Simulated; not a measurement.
# PbCO3: the band gap up the ladder of functionals

One table from this session's results is given with a row withheld; the runs are named, their logs left out.

Program: an electronic-structure code. PAW datasets, plane waves. The values are computed, spin-unpolarised, and not measurements.

### Starting point

The cell was relaxed beforehand with r2SCAN+rVV10.

The symmetry is Pnma (No. 62, orthorhombic); conventional cell a = 5.989 Å, b = 5.174 Å, c = 8.514 Å, 13.19 Å³ an atom. Pb has 9 O at 2.59–2.75 Å; C has 3 O at 1.29 Å; O has 1 C at 1.29 Å.

Coordinates:

```cif
data_structure
_symmetry_space_group_name_H-M 'Pnma'
_symmetry_Int_Tables_number 62
_cell_length_a 5.9888
_cell_length_b 5.1737
_cell_length_c 8.5135
_cell_angle_alpha 90.000
_cell_angle_beta 90.000
_cell_angle_gamma 90.000
_cell_volume 263.79
loop_
_atom_site_label
_atom_site_type_symbol
_atom_site_symmetry_multiplicity
_atom_site_Wyckoff_symbol
_atom_site_fract_x
_atom_site_fract_y
_atom_site_fract_z
_atom_site_occupancy
Pb1 Pb 4 c 0.25515 0.25000 0.41693 1
C1 C 4 c 0.40824 0.25000 0.75999 1
O1 O 8 d 0.90638 0.03447 0.81606 1
O2 O 4 c 0.10092 0.75000 0.41115 1
```

Set-up of the first run:

input.yaml

```yaml
crystal:
  lattice:
    - [5.9888463022, 0.0, 0.0]
    - [0.0, 5.1737398539, 0.0]
    - [0.0, 0.0, 8.5135472103]
  atoms:
    - { symbol: Pb, position: [0.2551452572, 0.25, 0.4169316057] }
    - { symbol: Pb, position: [0.7448547428, 0.75, 0.5830683943] }
    - { symbol: Pb, position: [0.7551452572, 0.25, 0.0830683943] }
    - { symbol: Pb, position: [0.2448547428, 0.75, 0.9169316057] }
    - { symbol: C, position: [0.4082383226, 0.25, 0.7599851448] }
    - { symbol: C, position: [0.5917616774, 0.75, 0.2400148552] }
    - { symbol: C, position: [0.9082383226, 0.25, 0.7400148552] }
    - { symbol: C, position: [0.0917616774, 0.75, 0.2599851448] }
    - { symbol: O, position: [0.9063791543, 0.0344706979, 0.8160617076] }
    - { symbol: O, position: [0.0936208457, 0.5344706979, 0.1839382924] }
    - { symbol: O, position: [0.4063791543, 0.4655293021, 0.6839382924] }
    - { symbol: O, position: [0.5936208457, 0.9655293021, 0.3160617076] }
    - { symbol: O, position: [0.1009156831, 0.75, 0.411149818] }
    - { symbol: O, position: [0.8990843169, 0.25, 0.588850182] }
    - { symbol: O, position: [0.6009156831, 0.75, 0.088850182] }
    - { symbol: O, position: [0.3990843169, 0.25, 0.911149818] }
    - { symbol: O, position: [0.0936208457, 0.9655293021, 0.1839382924] }
    - { symbol: O, position: [0.9063791543, 0.4655293021, 0.8160617076] }
    - { symbol: O, position: [0.5936208457, 0.5344706979, 0.3160617076] }
    - { symbol: O, position: [0.4063791543, 0.0344706979, 0.6839382924] }
kpoints:
  mp_grid: { grid: [4, 6, 4] }
  band_path:
    path:
      - [[0.0, 0.0, 0.0], [0.5, 5.131103755671e-34, 1.822215837044e-34], [0.5, 0.5, 5.975072580642e-35], [5.080696574502e-51, 0.5, -1.22470857898e-34], [0.0, 0.0, 0.0], [3.429747368968e-51, 1.955596785298e-52, 0.5], [0.5, 5.131103755671e-34, 0.5], [0.5, 0.5, 0.5], [1.704202625962e-50, 0.5, 0.5], [3.429747368968e-51, 1.955596785298e-52, 0.5]]
      - [[0.5, 5.131103755671e-34, 1.822215837044e-34], [0.5, 5.131103755671e-34, 0.5]]
      - [[5.080696574502e-51, 0.5, -1.22470857898e-34], [1.704202625962e-50, 0.5, 0.5]]
      - [[0.5, 0.5, 5.975072580642e-35], [0.5, 0.5, 0.5]]
    npoints: 10
hamiltonian:
  xc: pbe
scf:
  occupations: { method: fermi_dirac, width: 0.02 }
  n_extra_bands: 9
output:
  forces: true
  stress: true
  eigenvalues: true
```

Among the steps run: PBE band path; r2SCAN at the same geometry; HSE06; PBE+SOC at the same geometry; PBE0 at the same geometry.

One table of the session follows, with a row left open; its other results are not shown here.

| level | gap (eV) |
| --- | --- |
| PBE | 3.27 |
| r2SCAN | 3.69 |
| HSE06 | 4.49 |
| PBE+SOC | ? |
| PBE0 | 5.21 |

Q: Estimate the row for PBE+SOC from the others.

The run gave: gap (eV): 3.04. In the column «gap (eV)» it is the lowest.

Meshes: PBE 4×6×4, r2SCAN 4×6×4, HSE06 4×4×2, PBE+SOC 4×6×4, PBE0 4×4×2

What this shows: The gap runs from 3.04 eV (PBE+SOC) to 5.21 eV (PBE0). PBE reaches 73 % of the HSE06 value, and r2SCAN 82 %. PBE0 lies 0.72 eV above HSE06, which differs from it by screening the long-range exchange.

To keep in mind: Warnings in the runs' records: stress exchange threshold loose, stress scf threshold loose.

Timing: 5 timed runs behind this (inputs of 20 atoms) needed 14 s to 3.3 min of wall time each (median 30 s), on one NVIDIA H100 GPU, with 2 threads of AMD EPYC 7R13 (Zen 3). For example: r2SCAN single point, 17 s; PBE band structure, 30 s; HSE06 single point, 2.4 min; PBE0 single point, 3.3 min. Each time covers all that its run computed. The hosts were shared, and the program was a development build.
